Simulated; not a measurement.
Space group P6_3/mmc (No. 194). a = 3.827 Å, b = 3.827 Å, c = 5.018 Å, α = 90.00°, β = 90.00°, γ = 120.00°
```json
{"atom": "Fe", "site": "2a", "symmetry": "-3m.", "x": "0.0000", "y": "0.0000", "z": "0.0000"}
{"atom": "Se", "site": "2c", "symmetry": "-6m2", "x": "0.3333", "y": "0.6667", "z": "0.2500"}
```

Equation of state of this FeSe structure (not necessarily the ground state), with shape and atoms relaxed at each volume where symmetry leaves them free. It has no gap at any of these volumes. Level of theory: DFT PBE, scalar-relativistic, plane waves, PAW.

Cutoff 420 eV; k points 15×15×8 on the computed 4-atom cell (Γ-centred); Gaussian smearing, width 0.10 eV; collinear spin.

```
V (Å³/atom) E − E(largest V) (meV/atom) P (GPa)
     14.481                        22.78     7.93
     14.958                         4.21     5.03
     15.436                        -7.87     2.60
     15.913                       -11.40     0.01
     16.390                        -8.28    -1.93
     16.868                         0.00    -3.65
```

Problem. Fit a third-order Birch–Murnaghan equation to E(V).

Solution. V0 = 15.95 Å³/atom, B0 = 74 GPa, B0' = 2.1.

Moments started parallel, and an antiferromagnetic order may lie lower.

Cost: 6 runs of about 24 core-minutes in all, on Arm Neoverse V1 (shared hosts).